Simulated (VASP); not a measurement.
# BAs: single point with LDA

BAs:

```
B As
1.0
     3.39093    0.00000    0.00000
    -1.69547    2.93663    0.00000
     0.00000    0.00000    5.60955
B As
2 2
Direct
  0.38441 0.76882 0.32120
  0.66667 0.33333 0.87468
  0.33333 0.66667 0.00032
  0.66667 0.33333 0.50032
```

The cell comes from a database or a generator and needn't be the stable form of this composition.

The cell isn't the ideal one: atom 1 (B) moved by (+0.300, -0.300) A along y and z.

```
Program             : VASP 6.6.1
Task                : single point
Functional          : LDA
Potentials or basis : VASP PAW LDA potentials, release 64 (B, As)
Cutoff              : 520 eV
k mesh              : 9 × 9 × 6
Occupations         : gaussian, width 0.05 eV
Spin                : no spin polarisation
```

```json
{"Pressure": "-0.7 GPa", "Largest force": "6.338 eV/Å", "Band gap on the k mesh": "none (metal or under the smearing width)"}
```

Forces in eV/Å, atoms in the order of the input:
```
B    0.000 -2.607  5.777
B    0.000 -0.214 -0.543
As   0.000 -0.070 -3.891
As   0.000  2.890 -1.344
```

Stress tensor (GPa, compression positive):
```
-7.55  0.00  0.00
 0.00 -3.05  6.77
 0.00  6.77  8.40
```

Levels at points of the mesh, in eV from the Fermi level:
```
           k point  band 6  band 7  band 8  band 9  band 10  band 11
(0.00, 0.00, 0.00)   -2.50   -0.39    0.49    1.16     1.19     1.91
(0.00, 0.00, 0.50)   -2.45   -1.88   -0.27    1.52     1.91     2.47
```

Wall time 57 s on 1 thread of Intel(R) Xeon(R) 6975P-C (Granite Rapids), on a shared host, peak memory 0.23 GiB.

Caveat: forces of over 1 eV/Å show positions far from the minimum, so gaps and moduli don't describe the material at rest.
